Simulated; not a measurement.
Mo2N:

```
CELL_PARAMETERS angstrom
1.44078 0.83184 5.00210
-1.44078 0.83184 5.00210
0.00000 -1.66367 5.00210
ATOMIC_POSITIONS crystal
Mo 0.75711 0.75711 0.75711
Mo 0.24289 0.24289 0.24289
N 0.00000 0.00000 0.00000
```

The cell comes from a database or a generator and needn't be the stable form of this composition.

* Program: an electronic-structure code
* Task: relaxation of cell and atoms
* Functional: PBEsol
* Potentials or basis: built-in PAW
* Cutoff: 420 eV (not typed: the program's choice for these potentials)
* k mesh: 8 × 8 × 8
* Occupations: fermi-dirac, width 0.05 eV
* Spin: spin-orbit coupling, no magnetisation

At the start: volume 11.99 Å³/atom.

**Question.** Where does the relaxation end?

**Answer.** It ends after 7 steps and the volume is 11.74 Å³/atom (-2.1 %); space group R-3m (No. 166, to 0.05 Å).

The path:
| step | energy change (eV) | largest force (eV/Å) | volume (Å³) |
| --- | --- | --- | --- |
| 1 | 0.0000 | 0.2520 | 35.97 |
| 2 | -0.0212 | 0.0492 | 35.30 |
| 3 | -0.0215 | 0.0021 | 35.23 |
| 4 | -0.0215 | 0.0005 | 35.24 |
| 5 | -0.0205 | 0.0004 | 35.24 |
| 6 | -0.0205 | 0.0001 | 35.23 |
| 7 | -0.0205 | 0.0002 | 35.23 |

Final structure:
```
Mo N
1.0
     1.43592    0.82903    4.93274
    -1.43592    0.82903    4.93274
     0.00000   -1.65805    4.93274
Mo N
2 1
Direct
  0.75679 0.75679 0.75679
  0.24321 0.24321 0.24321
  0.00000 0.00000 0.00000
```

Caveat: the plane-wave basis is chosen anew once the cell has moved, so the energies of steps on either side of that aren't comparable; the PAW data sets come from PBE, with cores solved anew for the run's functional, which leaves a small shift of forces and pressure.

Run time: a run of the PBEsol cell relaxation with spin-orbit coupling behind this (3 atoms in its input) took 77 s (wall time) on 2 threads of Arm Neoverse V1, with a peak memory of 0.51 GiB. The command was `dft run input.yaml --threads 2 --pin off --max-ram 5632MiB --backend cpu --events-out ev --progress --plain --runs-dir out`. The host was shared, and the program was a development build.
